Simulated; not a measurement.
The system is CoPd.

```
CELL_PARAMETERS angstrom
1.34593 0.77707 4.29392
-1.34593 0.77707 4.29392
0.00000 -1.55415 4.29392
ATOMIC_POSITIONS crystal
Pd 0.50000 0.50000 0.50000
Co 0.00000 0.00000 0.00000
```

The cell comes from a database or a generator and needn't be the stable form of this composition.

Program: an electronic-structure code. Alike in all runs: potentials or basis built-in PAW; spin collinear, ferromagnetic start; cell as given; smearing fermi-dirac 0.05 eV; the mesh is coarse, so values aren't converged. Hardware: 2 threads of Arm Neoverse V1 (shared host).

**Question.** Order these runs on this cell by their wall time, lowest first.
A. task projected density of states; level PBE0; k mesh 7 × 7 × 7; cutoff (eV) 420
B. task projected density of states; level LDA; k mesh 7 × 7 × 7; cutoff (eV) 420
C. task single point; level r2SCANh; k mesh 6 × 6 × 6; cutoff (eV) 500

**Answer.** B (7.2 s), C (150 s), A (390 s).

Caveats: all runs use coarse meshes; the magnetic or orbital state may not be the lowest (some runs); the density of states is complete only up to the lowest level of the last band computed (some runs).

Not every run made on this cell is shown here.
